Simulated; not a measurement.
BeI2:

```xyz
6
Lattice="-3.0125 5.6580 3.0175 3.0125 -5.6580 3.0175 3.0125 5.6580 -3.0175" Properties=species:S:1:pos:R:3 pbc="T T T"
I     1.6791    6.9945    0.0000
I     1.3334   -1.3365    3.0175
I     1.6791    4.3215    3.0175
I     1.3334    1.3365    0.0000
Be    0.0000    0.0000    4.5263
Be    0.0000    0.0000    1.5088
```

| Item | Value |
| --- | --- |
| Program | unnamed code |
| Task | single point |
| Functional | PBE |
| Potentials or basis | built-in PAW |
| Cutoff | 420 eV (not typed: the program's choice for these potentials) |
| k mesh | 6 × 6 × 6 |
| Occupations | fermi-dirac, width 0.05 eV |
| Spin | no spin polarisation |

On this cell: pressure 1.0 GPa; largest force 0.022 eV/Å; band gap on the k mesh 3.87 eV, indirect (least direct gap 4.12 eV).

The same run follows on a disturbed copy (atoms moved at random, drawn with an rms of 0.05 Å):

```xyz
6
Lattice="-3.0125 5.6580 3.0175 3.0125 -5.6580 3.0175 3.0125 5.6580 -3.0175" Properties=species:S:1:pos:R:3 pbc="T T T"
I     1.6834    6.9492    0.0005
I     1.3349   -1.2926    3.0206
I     1.7103    4.3458    3.0116
I     1.2745    1.3032    0.0130
Be   -0.0618   -0.0103    4.5274
Be    0.0079   -0.0173    1.5068
```

Q: What changes?

A: The energy moves by +7.5 meV/atom; pressure 2.1 GPa; largest force 0.610 eV/Å; band gap on the k mesh 3.95 eV, indirect (least direct gap 4.19 eV).

Forces on the atoms (eV/Å):
```
I   -0.262  0.263 -0.086
I    0.106 -0.209  0.073
I   -0.411 -0.434  0.122
I    0.290  0.301 -0.137
Be   0.323  0.058 -0.090
Be  -0.046  0.021  0.119
```

Stress tensor (GPa, compression positive):
```
 2.13  0.28 -0.08
 0.28  2.18 -0.41
-0.08 -0.41  2.04
```

Caveats: spin-orbit coupling is left out, which moves the levels of the heavy elements.

A k mesh can miss the band edges.

Run times: of two timed runs behind this (PBE single point; inputs of 6 atoms), the shorter took 8.2 s of wall time and the longer 46 s, on 2 threads of Arm Neoverse V2. Launch command: `dft run input.yaml --threads 2 --pin off --max-ram 5120MiB --backend cpu --events-out ev --progress --plain --runs-dir out`. The hosts were shared, so the times are rough. The program was a development build.
